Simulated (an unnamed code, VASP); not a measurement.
## Two plane-wave programs on VH

Contents of run.py:

```python
from ase.calculators.vasp import Vasp
from ase.dft.bandgap import bandgap
from ase.io import read

atoms = read('VH.xyz')
atoms.set_initial_magnetic_moments([2.0, 0.0])
calc = Vasp(
    directory='calc',
    xc='lda',
    pp='LDA',
    setups='minimal',
    prec='Accurate',
    encut=500,
    ediff=1e-07,
    ismear=0,
    sigma=0.05,
    lreal=False,
    lasph=True,
    nelm=150,
    algo='Normal',
    isif=2,
    lwave=False,
    lcharg=False,
    ispin=2,
    lorbit=11,
    lmaxmix=4,
    kpts=[12, 12, 12],
    gamma=True,
    nbands=14,
)
atoms.calc = calc

print('energy (eV):', atoms.get_potential_energy())
print('free energy (eV):', atoms.get_potential_energy(force_consistent=True))
print('forces (eV/A):')
print(atoms.get_forces())
print('stress (eV/A^3, Voigt):', atoms.get_stress())
print('Fermi level (eV):', calc.get_fermi_level())
print('moment (muB):', atoms.get_magnetic_moment())
print('site moments (muB):', atoms.get_magnetic_moments())
gap, top, bottom = bandgap(calc)
print('band gap (eV):', gap, 'from (spin, k, band)', top, 'to', bottom)
```

File VH.xyz:

```xyz
2
Lattice="0.0000000000 1.9637535800 1.9637535800 1.9637535800 0.0000000000 1.9637535800 1.9637535800 1.9637535800 0.0000000000" Properties=species:S:1:pos:R:3 pbc="T T T"
V      0.0000000000      0.0000000000      0.0000000000
H      1.9637535800      1.9637535800      1.9637535800
```

input.yaml

```yaml
crystal:
  lattice:
    - [0.0, 1.96375358, 1.96375358]
    - [1.96375358, 0.0, 1.96375358]
    - [1.96375358, 1.96375358, 0.0]
  atoms:
    - { symbol: V, position: [0.0, 0.0, 0.0], spin: 2.0 }
    - { symbol: H, position: [0.5, 0.5, 0.5] }
hamiltonian:
  xc: lda
  pseudopotentials: { kind: paw }
magnetization:
  spin_polarized: true
kpoints:
  mp_grid: { grid: [12, 12, 12] }
scf:
  occupations: { method: gaussian, width: 0.05 }
output:
  forces: true
  stress: true
  eigenvalues: true
```

The cell comes from a database or a generator and needn't be the stable form of this composition.

Alike in both runs: task single point; functional LDA; k mesh 12 × 12 × 12; occupations gaussian, width 0.05 eV; collinear spin, ferromagnetic start.

|  | VASP | unnamed code |
| --- | --- | --- |
| version | VASP 6.6.1 | unnamed code |
| potentials or method | VASP PAW LDA potentials, release 64 (V, H) | unnamed-code PAW |
| plane-wave cutoff (eV) | 500 | 420 |
| valence electrons in the cell | 6 | 14 |

```tsv
	VASP	unnamed code	unnamed code less VASP
gap on the k mesh at the Fermi level (eV)	none	none	-
pressure (GPa)	-10.4	-9.4	+0.93
net moment per atom (μB)	0.00	0.00	-0.001
```

A gap of «none» marks a metal or a gap that the smearing closes. The two sets of potentials don't hold the same shells in valence.

Caveats: the PAW data sets come from PBE, with cores solved anew for the run's functional, which leaves a small shift of forces and pressure (unnamed code); the starting moments weren't kept (unnamed code).

Cost of the runs:

|  | VASP | unnamed code |
| --- | --- | --- |
| wall time | not given | 3 s |
| run on | 1 core | 2 threads |
| processor | Intel Xeon 6975P-C (Granite Rapids) | Intel Xeon Platinum 8175M (Skylake/Cascade Lake) |
| launch command | `python run.py` | `dft run input.yaml --threads 2 --pin off --max-ram 5632MiB --backend cpu --events-out ev --progress --plain --runs-dir out` |

Each run was timed once on a shared host, so it is rough. A time includes anything else that the run computed. The unnamed code was a development build. These times show the scale of the cost.
